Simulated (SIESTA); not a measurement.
**BiO under changes of volume**

One of the cells (21.630 Å³/atom); the others are scaled copies at fixed shape and fractional positions:

```
Bi O
1.0
     1.99990    1.15464    3.12233
    -1.99990    1.15464    3.12233
     0.00000   -2.30928    3.12233
Bi O
1 1
Direct
  0.00727 0.00727 0.00727
  0.26773 0.26773 0.26773
```

The cell comes from a database or a generator and needn't be the stable form of this composition.

| Quantity | Value |
| --- | --- |
| Program | SIESTA 5.4.2 |
| Functional | PBEsol |
| Potentials or basis | PseudoDojo 0.4 standard (PBEsol files) |
| Basis | DZP (energy shift 0.003 Ry; two zetas on semicore shells) |
| Grid cutoff | 800 Ry |
| Energy shift | 0.003 Ry |
| k mesh | 8 × 8 × 8 |
| Occupations | fermi-dirac, width 0.05 eV |
| Spin | no spin polarisation |

| volume (Å³/atom) | energy over the lowest point (meV/atom) | pressure (GPa) | largest force (eV/Å) |
| --- | --- | --- | --- |
| 20.332 | 17.12 | 5.2 | 0.022 |
| 20.765 | ? | ? | ? |
| 21.197 | 0.50 | 1.1 | 0.037 |
| 21.630 | 0.00 | -0.6 | 0.046 |
| 22.063 | 3.90 | -2.2 | 0.057 |
| 22.495 | 11.82 | -3.6 | 0.063 |
| 22.928 | 23.31 | -4.8 | 0.068 |

What does the run at 20.765 Å³/atom give?

Energy over the lowest point 6.01 meV/atom; pressure 3.0 GPa; largest force 0.029 eV/Å.

Worked out: A Birch-Murnaghan fit of order 3 (a polynomial in V^(-2/3)) to the other rows has its minimum at 21.46 Å³/atom with B0 = V·E''(V) = 85 GPa and B' = 4.6 at fixed shape and positions, which overstates the stiffness. It gives 6.02 meV/atom at 20.765 Å³/atom, against the run's 6.01, and -dE/dV = 3.0 GPa, against 3.0.

Energies are extrapolated to zero smearing.

Caveats: the basis of atomic orbitals isn't converged, which shifts pressures, moduli and gaps; an odd number of electrons without spin polarisation forces a metal; a magnetic or distorted state may lie lower.

Run times: 7 timed runs behind this (PBEsol single point; inputs of 2 atoms) took 31 to 37 s of wall time each (median 35 s), on one thread of Arm Neoverse V2. Launch command of the longest: `siesta < BiO.fdf > BiO.out 2>&1`. The hosts were shared with other jobs, which can slow a run.
